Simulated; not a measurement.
NiS (Millerite):

```
Ni S
1.0
     4.80950    2.77677    1.04997
    -4.80950    2.77677    1.04997
     0.00000   -5.55353    1.04997
Ni S
3 3
Direct
  0.26362 0.00019 0.00019
  0.00019 0.00019 0.26362
  0.00019 0.26362 0.00019
  0.39160 0.72880 0.72880
  0.72880 0.72880 0.39160
  0.72880 0.39160 0.72880
```

Base run:

```yaml
Program: an electronic-structure code
Functional: LDA
Potentials_or_basis: all-electron LAPW, scalar-relativistic
Cutoff: 280 eV
Density_cutoff: 1121 eV
Basis_error_allowed: 0.002 eV/atom
k_mesh: 9 × 9 × 9
Occupations: fermi-dirac, width 0.05 eV
Spin: collinear spin, ferromagnetic start
Starting_moments: "[1.0, 1.0, 1.0, 0.0, 0.0, 0.0] μB"
```

Its results: pressure -11.9 GPa; net moment 0.00 μB per cell; largest force 0.265 eV/Å.

**Question.** The run is repeated on the same cell with these changes: functional from LDA to PBEsol. What comes out?

**Answer.** Pressure -7.9 GPa; net moment 0.00 μB per cell; largest force 0.181 eV/Å.

PBEsol binds less tightly than LDA, so the same cell stands under more pressure.

Not every run made on this cell is shown here.

Wall times with 6 atoms in the input: LDA band structure, 8.3 min; PBEsol band structure, 10 min. They ran on 4 threads of AMD EPYC (Zen 3). This isn't a like-for-like benchmark. The hosts were shared, so the times are rough. The program was a development build.
